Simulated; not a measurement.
# SnSeS: one contact scaled

The task here is to estimate one member of a computed series from the others.

Program: an electronic-structure code. Level of theory: DFT PBE, with the methods named in each step. These are calculated values, not measurements.

1 further run of the same task is left out (it didn't finish).

### The system as given

The structure is trigonal, space group P3m1 (No. 156). Conventional cell: a = 3.760 Å, b = 3.760 Å, c = 6.364 Å, α = 90.00°, β = 90.00°, γ = 120.00°. Around Sn (site symmetry 3m) lie 3 S at 2.61 Å and 3 Se at 2.69 Å. Se (site symmetry 3m) is surrounded by 3 Sn at 2.69 Å. S (site symmetry 3m) has 3 Sn at 2.61 Å as nearest neighbours.

Coordinates:

```
CELL_PARAMETERS angstrom
3.76020 0.00000 0.00000
-1.88010 3.25643 0.00000
0.00000 0.00000 6.36403
ATOMIC_POSITIONS crystal
Sn 0.33333 0.66667 0.00765
Se 0.00000 0.00000 0.75771
S 0.66667 0.33333 0.23464
```

Atoms are numbered in the order of the input: Sn1, Se2, S3.

Set-up of the first run:

Contents of input.yaml:

```yaml
crystal:
  lattice:
    - [3.76020271, 0.0, 0.0]
    - [-1.880101355, 3.2564310702, 0.0]
    - [0.0, 0.0, 6.36402501]
  atoms:
    - { symbol: Sn, position: [0.3333333333, 0.6666666667, 0.00764606] }
    - { symbol: Se, position: [0.0, 0.0, 0.7577104] }
    - { symbol: S, position: [0.6666666667, 0.3333333333, 0.23464454] }
kpoints:
  mp_grid: { grid: [7, 7, 4] }
scf:
  occupations: { method: fermi_dirac, width: 0.03 }
hamiltonian:
  xc: pbe
  pseudopotentials: { kind: all_electron, lapw: { basis_error: 0.001 } }
output:
  forces: true
  stress: true
  eigenvalues: true
  populations: true
```

The run is started by

```
$ dft run input.yaml --threads 1 --pin off --max-ram 3072MiB --backend cpu --events-out ev --progress --plain --runs-dir out
```

Among the steps run: The bond as given, LAPW; Shortest bond scaled by 1, norm-conserving; Shortest bond scaled by 1.1, LAPW; Shortest bond scaled by 0.94, LAPW; Shortest bond scaled by 0.88, LAPW; Shortest bond scaled by 0.82, LAPW; Shortest bond scaled by 0.82, crystal datasets.

One table of the session follows, with a row left open; its other results are not shown here.

```
                         method  length (Å)  F from the given length (eV/cell)  force along the bond (eV/Å)  pressure (GPa)  gap on the k mesh (eV)  largest force (eV/Å)
                           LAPW       2.138                              1.135                        6.442            9.83                    0.24                 6.786
                           LAPW       2.295                              0.413                        3.103            5.49                    0.48                 3.401
                           LAPW       2.451                              0.091                        1.192            3.12                    0.76                 1.355
                           LAPW       2.608                              0.000                        0.057            1.98                    1.05                 0.256
                           LAPW       2.868                                  ?                            ?               ?                       ?                     ?
                            PAW       2.138                              1.138                        6.461            9.87                    0.24                 6.804
                            PAW       2.295                              0.414                        3.109            5.50                    0.47                 3.406
                            PAW       2.451                              0.091                        1.194            3.13                    0.76                 1.356
                            PAW       2.608                              0.000                        0.057            1.98                    1.05                 0.257
                            PAW       2.868                              0.143                       -1.065            1.68                    0.95                 1.793
PAW (partial_waves polarizable)       2.138                                  –                        6.461            9.87                    0.24                 6.804
               crystal datasets       2.138                                  –                        6.442            9.83                    0.24                 6.786
                norm-conserving       2.608                              0.000                        0.055            1.98                    1.05                 0.260
```

Estimate the missing values for LAPW, 2.868.

The run gave: F from the given length (eV/cell): 0.143; force along the bond (eV/Å): -1.064; pressure (GPa): 1.68; gap on the k mesh (eV): 0.95; largest force (eV/Å): 1.791.

Caveats from the session: Warnings in the runs' records: gradients without spin orbit, crystal datasets made.

Run times: 13 timed runs behind this (inputs of 3 atoms) took 5 to 67 s of wall time each (median 15 s), on one thread of Intel Xeon Platinum 8488C (Sapphire Rapids). The hosts were shared with other jobs. The program was a development build.
